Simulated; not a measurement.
Crystal: CrAgO2.

```
Ag Cr O
1.0
     1.49250    0.86170    6.17000
    -1.49250    0.86170    6.17000
     0.00000   -1.72339    6.17000
Ag Cr O
1 1 2
Direct
  0.00000 0.00000 0.00000
  0.50000 0.50000 0.50000
  0.88810 0.88810 0.88810
  0.11190 0.11190 0.11190
```

Base run:

| Item | Value |
| --- | --- |
| Program | unnamed code |
| Functional | r2SCAN |
| Potentials or basis | all-electron LAPW, scalar-relativistic |
| Cutoff | 373 eV (chosen from the basis error) |
| Basis error allowed | 0.002 eV/atom |
| k mesh | 10 × 10 × 10 |
| Occupations | fermi-dirac, width 0.05 eV |
| Spin | collinear spin, ferromagnetic start |
| Starting moments | [0.0, 3.0, 0.0, 0.0] μB |

Its results: band gap on the k mesh 1.46 eV, indirect (least direct gap 1.93 eV); pressure 0.1 GPa; net moment 3.00 μB per cell; site moments Ag +0.02; Cr +2.70; O +0.01 μB; largest force 0.572 eV/Å.

Problem. The run is repeated on the same cell with these changes: functional from r2SCAN to LDA. What comes out?

Solution. Band gap on the k mesh 0.34 eV, indirect (least direct gap 0.67 eV); pressure -9.6 GPa; net moment 3.00 μB per cell; site moments Ag +0.03; Cr +2.64; O +0.01 μB; largest force 0.764 eV/Å.

r2SCAN gives the wider gap, since meta-GGAs in the generalised Kohn-Sham scheme recover part of the derivative discontinuity.

Caveats: a cell with one magnetic atom can't hold antiferromagnetic order, which such compounds often take.

Wall time of the runs with 4 atoms in the input: LDA band structure, 69 s; r2SCAN band structure, 84 s. They ran on 4 threads of Intel Xeon at 2.7 GHz. Launch command: `dft run input.yaml --threads 4 --pin off --max-ram 12288MiB --backend cpu --events-out ev --progress --plain --runs-dir out`. The times give a sense of scale, and aren't a controlled comparison. The hosts were shared, so the times are rough. The program was a development build.
